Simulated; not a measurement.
Crystal: Cu2O (Cuprite).

```
CELL_PARAMETERS angstrom
4.26000 0.00000 0.00000
0.00000 4.26000 0.00000
0.00000 0.00000 4.26000
ATOMIC_POSITIONS crystal
Cu 0.75000 0.25000 0.75000
Cu 0.75000 0.75000 0.25000
Cu 0.25000 0.75000 0.75000
Cu 0.25000 0.25000 0.25000
O 0.50000 0.50000 0.50000
O 0.00000 0.00000 0.00000
```

| Item | Value |
| --- | --- |
| Program | unnamed code |
| Task | relaxation of cell and atoms |
| Functional | r2SCAN |
| Dispersion | D4 |
| Potentials or basis | built-in PAW |
| Cutoff | 500 eV (not typed: the program's choice for these potentials) |
| k mesh | 6 × 6 × 6 |
| Occupations | fermi-dirac, width 0.05 eV |
| Spin | no spin polarisation |

At the start: volume 12.88 Å³/atom.

Question: Where does the relaxation end?

Answer: It ends after 5 steps and the volume is 12.62 Å³/atom (-2.0 %); space group Pn-3m (No. 224, to 0.05 Å).

The path:
| step | energy change (eV) | largest force (eV/Å) | volume (Å³) |
| --- | --- | --- | --- |
| 1 | 0.0000 | 0.0000 | 77.31 |
| 2 | -0.0099 | 0.0000 | 76.56 |
| 3 | -0.0141 | 0.0000 | 75.71 |
| 4 | -0.0140 | 0.0000 | 75.74 |
| 5 | -0.0129 | 0.0000 | 75.74 |

Final structure:
```xyz
6
Lattice="4.2311 0.0000 0.0000 0.0000 4.2311 0.0000 0.0000 0.0000 4.2311" Properties=species:S:1:pos:R:3 pbc="T T T"
Cu    3.1733    1.0578    3.1733
Cu    3.1733    3.1733    1.0578
Cu    1.0578    3.1733    3.1733
Cu    1.0578    1.0578    1.0578
O     2.1155    2.1155    2.1155
O     0.0000    0.0000    0.0000
```

Caveat: the plane-wave basis is chosen anew once the cell has moved, so the energies of steps on either side of that aren't comparable; the PAW data sets come from PBE, with cores solved anew for the run's functional, which leaves a small shift of forces and pressure.

The r2SCAN+D4 cell relaxation behind this (6 atoms in its input) needed 20 s (wall time) on 2 threads of Arm Neoverse V2, with a peak memory of 0.54 GiB. The command was `dft run input.yaml --threads 2 --pin off --max-ram 5120MiB --backend cpu --events-out ev --progress --plain --runs-dir out`. The host was shared, and the program was a development build.
